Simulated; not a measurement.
Crystal: GaAs.

```
As Ga
1.0
    -2.47805    2.63170    1.48483
     2.47805   -2.63170    1.48483
     2.47805    2.63170   -1.48483
As Ga
1 1
Direct
  0.95242 0.95242 0.00000
  0.60206 0.10206 0.50000
```

Measurements of this composition are mostly on another form, of space group No. 216.

* Program: an electronic-structure code
* Task: relaxation of cell and atoms
* Functional: HSE03
* Potentials or basis: built-in PAW
* Cutoff: 420 eV (not typed: the program's choice for these potentials)
* k mesh: 5 × 5 × 5
* Occupations: fermi-dirac, width 0.05 eV
* Spin: no spin polarisation

At the start: volume 19.37 Å³/atom.

Q: Where does the relaxation end?

A: It ends after 12 steps and the volume is 18.91 Å³/atom (-2.4 %); space group Immm (No. 71, to 0.05 Å).

The path:
| step | energy change (eV) | largest force (eV/Å) | volume (Å³) |
| --- | --- | --- | --- |
| 1 | 0.0000 | 0.0258 | 38.73 |
| 2 | -0.1038 | 0.0430 | 37.39 |
| 3 | -0.1244 | 0.1892 | 36.79 |
| 4 | -0.1607 | 0.1515 | 37.24 |
| 5 | -0.1841 | 0.0176 | 37.35 |
| 6 | -0.1867 | 0.0016 | 38.25 |
| 7 | -0.1885 | 0.0014 | 37.78 |
| 8 | -0.1885 | 0.0001 | 37.81 |
| 9 | -0.1886 | 0.0000 | 37.81 |
| 10 | -0.1882 | 0.0000 | 37.81 |
| 11 | -0.1882 | 0.0001 | 37.81 |
| 12 | -0.1882 | 0.0000 | 37.81 |

Final structure:
```
As Ga
1.0
    -2.16185    2.70123    1.61869
     2.16185   -2.70123    1.61869
     2.16185    2.70123   -1.61869
As Ga
1 1
Direct
  0.02724 0.02724 0.00000
  0.52724 0.02724 0.50000
```

Caveat: the k mesh is coarse (spacing up to 0.49 Å⁻¹), so the values aren't converged, least of all with exact exchange; the plane-wave basis is chosen anew once the cell has moved, so the energies of steps on either side of that aren't comparable; the PAW data sets come from PBE, with cores solved anew for the run's functional, which leaves a small shift of forces and pressure.

The HSE03 cell relaxation behind this (2 atoms in its input) took 2.8 min on one NVIDIA H100 GPU, with 2 threads of AMD EPYC 7R13 (Zen 3). The host was shared, so the time is rough. The program was a development build.
